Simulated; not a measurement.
# MnI2 under changes of volume

One of the cells (34.071 Å³/atom); the others are scaled copies at fixed shape and fractional positions:

```
I Mn
1.0
     4.16000    0.00000    0.00000
    -2.08000    3.60267    0.00000
     0.00000    0.00000    6.82000
I Mn
2 1
Direct
  0.66667 0.33333 0.75000
  0.33333 0.66667 0.25000
  0.00000 0.00000 0.00000
```

```yaml
Program: an electronic-structure code
Functional: r2SCAN
Potentials_or_basis: all-electron LAPW, scalar-relativistic
Cutoff: 190 eV (chosen from the basis error)
Basis_error_allowed: 0.002 eV/atom
k_mesh: 7 × 7 × 4
Occupations: fermi-dirac, width 0.05 eV
Spin: collinear spin, ferromagnetic start
Starting_moments: "[0.0, 0.0, 4.0] μB"
```

```csv
volume (Å³/atom),energy over the lowest point (meV/atom),pressure (GPa),gap on the mesh (eV),largest force (eV/Å)
32.026,7.61,1.7,1.91,0.064
32.708,2.08,0.9,2.00,0.171
33.389,0.00,0.1,2.07,0.270
34.071,0.97,-0.6,2.14,0.361
34.752,?,?,?,?
35.433,10.97,-1.7,2.26,0.523
36.115,19.41,-2.2,2.31,0.596
```

Task: What does the run at 34.752 Å³/atom give?

Result: Energy over the lowest point 4.74 meV/atom; pressure -1.2 GPa; gap on the mesh 2.20 eV; largest force 0.445 eV/Å.

Worked out: A Birch-Murnaghan fit of order 3 (a polynomial in V^(-2/3)) to the other rows has its minimum at 33.50 Å³/atom with B0 = V·E''(V) = 35 GPa and B' = 4.4 at fixed shape and positions, which overstates the stiffness. It gives 4.74 meV/atom at 34.752 Å³/atom, against the run's 4.74, and -dE/dV = -1.2 GPa, against -1.2. A parabola through the other rows of the gap, of slope 3.02 eV per unit of ln V there, gives 2.20 eV, against the run's 2.20.

Energies are extrapolated to zero smearing.

Caveats: spin-orbit coupling is left out, which moves the levels of the heavy elements; an odd mesh through Γ misses points on the zone boundary, where band edges often lie; the cell's inner coordinates are idealised or old, which leaves forces on the atoms.

Cost: 7 timed runs behind this (r2SCAN single point; inputs of 3 atoms) needed 16 to 23 s of wall time each (median 19 s), on 4 threads of Intel Xeon Platinum 8259CL (Skylake/Cascade Lake). Launch command: `dft run input.yaml --threads 4 --pin off --max-ram 12288MiB --backend cpu --events-out ev --progress --plain --runs-dir out`. The hosts were shared with other jobs. The program was a development build.
